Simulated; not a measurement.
**Polymorphs of Tm₂Te₃**

Computed with an electronic-structure code, DFT PBE, scalar-relativistic, plane waves, PAW, and for the lanthanide a 4f-in-core norm-conserving potential. All cells share a 690 eV cutoff and Γ-centred k meshes spaced at most about 0.3 Å⁻¹ (2π included). No spin polarisation.

Energies over the elements count from the elements' standard structures at the same level, with no fitted energy shifts.

Temperature and zero-point effects are left out. Only the structures computed here compete, so a lower one can exist. Weakly bound directions are ill-defined at this level, which has no dispersion term (R-3m, P-3m1), and this can change margins and order among such cells. These runs have no spin–orbit coupling, which can matter for Te. Kohn–Sham gaps at this level usually fall short of measured ones. The missing spin–orbit coupling can work the other way here. The reference form of Te is held partly by dispersion forces, which this level lacks.

Invented guesses and database cells were relaxed alike, and ends that match in structure were merged. ΔE counts from the first row. Coordination counts Te atoms around Tm (those within 1.25 times the shortest such distance or 1.15 times the sum of covalent radii, 1.27 where that leaves under three). The ends were matched against large subsets of the Crystallography Open Database and the Materials Project, so a missing match doesn't prove that a structure is unreported.

| # | reached from | type and space group | atoms | Å³/atom | coordination | ΔE (meV/atom) | gap on mesh (eV) | in databases |
| --- | --- | --- | --- | --- | --- | --- | --- | --- |
| 1 | a Materials Project cell (its symmetry changed) | Fddd (No. 70) | 20 | 34.0 | Tm 6 | 0 | 0.62 | Materials Project, symmetry changed |
| 2 | In2Te3 type (R-3m) | tetradymite, R-3m (No. 166) | 5 | 35.7 | Tm 6 | 63 | 1.08 | no match |
| 3 | In2Se3 type (C2/m), changed on relaxing | P-3m1 (No. 164) | 5 | 36.7 | Tm 6 | 64 | 1.10 | no match |
| 4 | Ni3Se2 type (R32) | R32 (No. 155) | 5 | 35.3 | Tm 6 | 201 | 0.95 | no match |

The lowest: Space group Fddd (No. 70), orthorhombic, a = 8.650 Å, b = 12.189 Å, c = 25.830 Å. Tm on its first site is surrounded by 6 Te at 3.04–3.06 Å; around Tm on its second site lie 6 Te at 3.04–3.05 Å; around Te on a site of symmetry 2 lie 4 Tm at 3.04–3.05 Å; Te on a site of symmetry 1 is surrounded by 4 Tm at 3.04–3.06 Å. Its energy over the elements is −1.387 eV/atom. It lies below the elements, which doesn't yet make it stable against other compounds or structures. Materials Project cells can be hypothetical, and an observed structure of this formula, if there is one, may be missing.

```yaml
crystal:
  lattice:
    - [0.00000, 6.09452, 12.91521]
    - [4.32521, 0.00000, 12.91521]
    - [4.32521, 6.09452, 0.00000]
  atoms:
    - { symbol: Tm, position: [0.66736, 0.66736, 0.83264] }
    - { symbol: Tm, position: [0.83264, 0.83264, 0.66736] }
    - { symbol: Tm, position: [0.58264, 0.58264, 0.41736] }
    - { symbol: Tm, position: [0.41736, 0.41736, 0.58264] }
    - { symbol: Tm, position: [0.00055, 0.00055, 0.49945] }
    - { symbol: Tm, position: [0.49945, 0.49945, 0.00055] }
    - { symbol: Tm, position: [0.24945, 0.24945, 0.75055] }
    - { symbol: Tm, position: [0.75055, 0.75055, 0.24945] }
    - { symbol: Te, position: [0.49897, 0.00103, 0.00103] }
    - { symbol: Te, position: [0.00103, 0.49897, 0.49897] }
    - { symbol: Te, position: [0.75103, 0.24897, 0.24897] }
    - { symbol: Te, position: [0.24897, 0.75103, 0.75103] }
    - { symbol: Te, position: [0.83020, 0.33521, 0.66892] }
    - { symbol: Te, position: [0.66892, 0.16567, 0.83020] }
    - { symbol: Te, position: [0.16567, 0.66892, 0.33521] }
    - { symbol: Te, position: [0.33521, 0.83020, 0.16567] }
    - { symbol: Te, position: [0.41980, 0.91479, 0.58108] }
    - { symbol: Te, position: [0.58108, 0.08433, 0.41980] }
    - { symbol: Te, position: [0.08433, 0.58108, 0.91479] }
    - { symbol: Te, position: [0.91479, 0.41980, 0.08433] }
```

The second: Space group R-3m (No. 166), trigonal, a = 4.328 Å, c = 33.034 Å. Tm is surrounded by 3 Te at 2.95 Å and 3 Te at 3.20 Å; Te on a site of symmetry 3m is surrounded by 3 Tm at 2.95 Å; Te on a site of symmetry -3m is surrounded by 6 Tm at 3.20 Å. Counting Te atoms around Tm, the first and the second both have Tm 6. Cells relaxed within their symmetry can be saddle points.

```xyz
5
Lattice="2.1641 1.2494 11.0115 -2.1641 1.2494 11.0115 0.0000 -2.4989 11.0115" Properties=species:S:1:pos:R:3 pbc="T T T"
Tm    0.0000    0.0000   20.0314
Tm    0.0000    0.0000   13.0030
Te    0.0000    0.0000    7.4573
Te    0.0000    0.0000   25.5772
Te    0.0000    0.0000    0.0000
```

Some candidate types were left out of the draw beforehand, so a known form may be missing.

The lanthanide is trivalent by construction, without f bands, f moments or other valences. The reference runs of the other elements, and any phases without the lanthanide, used 420 eV, which shifts energies against them by under 10 meV/atom. The lanthanide's reference is the lowest of its hcp, dhcp and fcc cells.
